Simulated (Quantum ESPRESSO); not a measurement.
Runs of Quantum ESPRESSO 7.5 on ZrGeS. It takes space group P4/nmm (No. 129, tetragonal). Conventional cell: a = 3.626 Å, b = 3.626 Å, c = 8.019 Å, α = 90.00°, β = 90.00°, γ = 90.00°. Around Zr (site symmetry 4mm) lie 5 S at 2.69 to 2.77 Å and 4 Ge at 2.86 Å. Ge (site symmetry -4m2) is surrounded by 4 Ge at 2.56 Å and 4 Zr at 2.86 Å. Around S (site symmetry 4mm) lie 5 Zr at 2.69 to 2.77 Å. 

```tsv
task	level	potentials or basis	cutoff (eV)	gap on the mesh (eV)	pressure (GPa)	V0 of scaled cells (Å³/atom)	B0 (GPa)	largest force (eV/Å)
band structure	PBE	SG15 PBE 1.2	952	none	3.0	-	-	0.12
equation of state	PBEsol	GBRV 1.5 PBEsol	612	-	-	17.28	(a)	-
band structure	PBE	SSSP 1.3 efficiency PBE	748	none	2.7	-	-	0.12
equation of state	PBE	GBRV 1.5 PBE	612	-	-	(b)	120	-
```

Alike in all rows: no spin polarisation; cell as given; k mesh 7 × 7 × 4; smearing fermi-dirac 0.05 eV.

Problem. Estimate the missing entries.

Solution. (a) 133; (b) 17.95.

Caveats: the cell was scaled at fixed shape and fractional positions, which overstates the stiffness of a crystal with free parameters, most of all of layers and chains (some runs).

A k mesh can miss the band edges, and the runs leave out spin-orbit coupling on Ge, Zr.

A gap of «none» marks a metal or a gap under the smearing width.

Wall times with 6 atoms in the input: PBE band structure (2 runs), 3.4 to 5.2 min each; PBE equation of state, 7.2 min; PBEsol equation of state, 7.3 min. They ran on 2 MPI ranks of Arm Neoverse V1. Launch command of the longest: `OMP_NUM_THREADS=1 mpirun -n 2 pw.x -nk 2 -in pw.in > pw.out`. Each time covers all that its run computed. The hosts were shared with other jobs, which can slow a run.
